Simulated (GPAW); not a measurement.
**PbS (Galena): relaxation of cell and atoms with RPBE+D3(BJ)**

The system is PbS (Galena).

```xyz
2
Lattice="0.0000 2.9657 2.9657 2.9657 0.0000 2.9657 2.9657 2.9657 0.0000" Properties=species:S:1:pos:R:3 pbc="T T T"
Pb    0.0000    0.0000    0.0000
S     2.9657    2.9657    2.9657
```

```yaml
Program: GPAW 26.7.0
Task: relaxation of cell and atoms
Functional: RPBE
Dispersion: D3(BJ)
Potentials_or_basis: the program's PAW data sets (release 1.2.1) made for this functional
Cutoff: 600 eV
Basis: pw
k_mesh: 8 × 8 × 8
Occupations: fermi-dirac, width 0.05 eV
Spin: no spin polarisation
Maxiter: 150
Optimizer: BFGS
Fmax: 0.01 eV/Å
Max_steps: 40
Convergence: density=1e-05 forces=0.0001
```

| Property | Result |
| --- | --- |
| Relaxed volume | 21.62 Å³/atom |
| Relaxed cell | a = 3.940 Å, b = 3.940 Å, c = 3.940 Å, α = 60.00°, β = 60.00°, γ = 60.00° |
| Space group after relaxing (to 0.05 Å) | Fm-3m (No. 225) |
| Energy gained by relaxing | 177.2 meV/atom |
| Ionic steps | 5 |
| Pressure after relaxing | 0.0 GPa |
| Band gap on the k mesh | 0.54 eV, direct |
| Dispersion energy per atom | -2.074 eV |

Step by step:
```tsv
step	energy change (eV)	largest force (eV/Å)	pressure (GPa)	volume (Å³)
1	0.0000	0.0000	-10.82	52.17
2	-0.1215	0.0000	-9.35	50.24
3	-0.3369	0.0000	3.55	41.65
4	-0.3538	0.0000	-0.64	43.56
5	-0.3544	0.0000	-0.03	43.25
```

Final structure:
```
Pb S
1.0
     0.00000    2.78598    2.78598
     2.78598    0.00000    2.78598
     2.78598    2.78598    0.00000
Pb S
1 1
Direct
  0.00000 0.00000 0.00000
  0.50000 0.50000 0.50000
```

Levels at points of the mesh, in eV from the valence-band top:
| k point | band 8 | band 9 | band 10 | band 11 | band 12 | band 13 |
| --- | --- | --- | --- | --- | --- | --- |
| (0.00, 0.00, 0.00) | -3.09 | -3.09 | -3.09 | 5.95 | 5.95 | 5.95 |
| (0.50, 0.50, 0.00) | -6.83 | -4.67 | -4.67 | 3.15 | 6.41 | 6.61 |
| (0.50, 0.50, 0.50) | -2.50 | -2.50 | 0.00 | 0.54 | 1.59 | 1.59 |

It took 90 s on 1 thread of Arm Neoverse V1, with other jobs on the host, peak memory 0.22 GiB.

Caveat: the real-space grid changes only in steps as the cell moves; the volume moved by over 15 % at a fixed basis, so the end points are rough; spin-orbit coupling is left out, which as a rule narrows the gap of such compounds by several tenths of an eV; the volume moved by -17 % from the deposited cell, more than functionals usually miss. A k mesh can miss the band edges.
